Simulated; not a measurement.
# YOF (R-3m), random displacements

Computed with an electronic-structure code, DFT PBE, scalar-relativistic, plane waves, PAW. Cutoff 420 eV, Γ-centred 6×6×6 k-points, Gaussian smearing of 0.05 eV. No spin polarisation. Energies are free energies at this smearing, counted from the undisturbed cell; pressure is positive in compression.

Reference structure (relaxed at this level; it needn't be the usual structure):

```
CELL_PARAMETERS angstrom
1.90975 1.10260 6.36963
-1.90975 1.10260 6.36963
0.00000 -2.20519 6.36963
ATOMIC_POSITIONS crystal
Y 0.24083 0.24083 0.24083
Y 0.75917 0.75917 0.75917
O 0.12181 0.12181 0.12181
O 0.87819 0.87819 0.87819
F 0.37007 0.37007 0.37007
F 0.62993 0.62993 0.62993
```

The atoms are displaced (Å, in the unstrained cell):

```csv
atom,ux,uy,uz
Y1,0.198,-0.141,0.203
Y2,-0.062,-0.197,-0.191
O3,-0.036,0.036,-0.047
O4,0.035,0.279,-0.049
F5,0.019,-0.085,0.124
F6,-0.154,0.109,-0.040
```

Strain (Voigt, engineering shear): (0.0792, 0.0491, 0.0944, 0.0185, 0.0848, -0.0346).

**Question.** What are the energy change, the stress and the forces?

**Answer.** ΔE = 462.5 meV/atom; stress (xx, yy, zz, yz, xz, xy; compression positive) (-15.63, -11.55, -13.72, -2.48, -2.46, -3.21) GPa; gap on the mesh 2.78 eV.
| atom | Fx (eV/Å) | Fy | Fz |
| --- | --- | --- | --- |
| Y1 | -0.56 | 0.60 | -2.90 |
| Y2 | -0.20 | 0.47 | 3.03 |
| O3 | 0.45 | -0.04 | -1.12 |
| O4 | -0.63 | -1.11 | 1.23 |
| F5 | -0.16 | 0.44 | -1.21 |
| F6 | 1.10 | -0.38 | 0.97 |

Cost: 1 run of about 0.12 core-minutes, on AMD EPYC 9R45 (Zen 5) (shared hosts).